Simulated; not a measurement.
A plane-wave DFT run (scalar-relativistic PAW potentials unless the input names others): input and command.

```yaml
crystal:
  lattice:
    - [4.0800039132, 0.0, 0.0]
    - [0.0, 4.0800039132, 0.0]
    - [0.2448002348, 0.0, 4.0800039132]
  atoms:
    - { symbol: K, position: [0.0, 0.0, 0.0] }
    - { symbol: Ni, position: [0.5, 0.5, 0.5], spin: 1.86 }
    - { symbol: F, position: [0.0, 0.5, 0.5] }
    - { symbol: F, position: [0.5, 0.0, 0.5] }
    - { symbol: F, position: [0.5, 0.5, 0.0] }
basis:
  ecutwfc: "400 K"
kpoints:
  mp_grid: { grid: [8, 8, 8] }
hamiltonian:
  xc: pbe
scf:
  occupations: { method: gaussian, width: 0.02 }
  max_iter: 75
output:
  forces: true
  eigenvalues: true
  stress: true
magnetization:
  spin_polarized: true
```

```bash
dft run input.yaml --threads 1 --pin off --max-ram 2560MiB --backend cpu --events-out ev --progress --plain --runs-dir out
```

Q: What is wrong with this input?

A: The program refuses it, because of a cutoff in the wrong unit (basis.ecutwfc: 420 → "400 K"). With the sound run's settings it is accepted.

Abridged log:
```
Error: inconsistent input (basis.ecutwfc, kpoints): the smallest per-k basis holds n_pw = 0 plane waves (k-point 1, counted from 0 among those solved) but the deck needs at least 25 band(s) per channel, and no run solves more bands than the smallest per-k basis has plane waves; raise basis.ecutwfc until the smallest per-k basis, which caps the automatic band count, holds at least 25 plane waves
```